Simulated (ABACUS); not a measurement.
Runs of ABACUS 3.10.1 on SiC (Moissanite 3C). It takes space group F-43m (No. 216, cubic). Conventional cell: a = 4.358 Å, b = 4.358 Å, c = 4.358 Å, α = 90.00°, β = 90.00°, γ = 90.00°. Si (site symmetry -43m) has 4 C at 1.89 Å as nearest neighbours. Around C (site symmetry -43m) lie 4 Si at 1.89 Å. 

```csv
task,level,potentials or basis,k mesh,symmetry key,threshold of the eigensolver,path,points for each segment of the path,gap on the mesh (eV),pressure (GPa),V0 of scaled cells (Å³/atom),B0 (GPa)
equation of state,HCTH407,"unnamed-code NC PBE, plane waves",8 × 8 × 8,1,-,-,-,-,-,10.28,215
single point,HCTH407,"unnamed-code NC PBE, plane waves",8 × 8 × 8,1,-,-,-,1.74,-1.3,-,-
single point,RPBE,"PseudoDojo NC SR 0.4.1 PBE standard, plane waves",8 × 8 × 8,1,-,-,-,(b),(a),-,-
equation of state,RPBE,"PseudoDojo NC SR 0.4.1 PBE standard, plane waves",8 × 8 × 8,1,-,-,-,-,-,10.55,208
```

Alike in all rows: no spin polarisation; cell as given; cutoff (eV) 1116; smearing fermi-dirac 0.05 eV.

Problem. Fill in the values left out.

Solution. (a) 4.1; (b) 1.42.

Caveats: the potentials were made for another functional, which shifts forces and pressure.

A k mesh can miss the band edges.

Runs at the PBE level aren't shown here.

Wall times with 2 atoms in the input: RPBE band structure, 5.1 s; HCTH407 band structure, 5.7 s; HCTH407 equation of state, 15 s; RPBE equation of state, 15 s. They ran on 4 MPI ranks of AMD EPYC 7R43 (Zen 3) or Intel Xeon Platinum 8259CL (Skylake/Cascade Lake). The times give a sense of scale, and aren't a controlled comparison. The hosts were shared, so the times are rough.
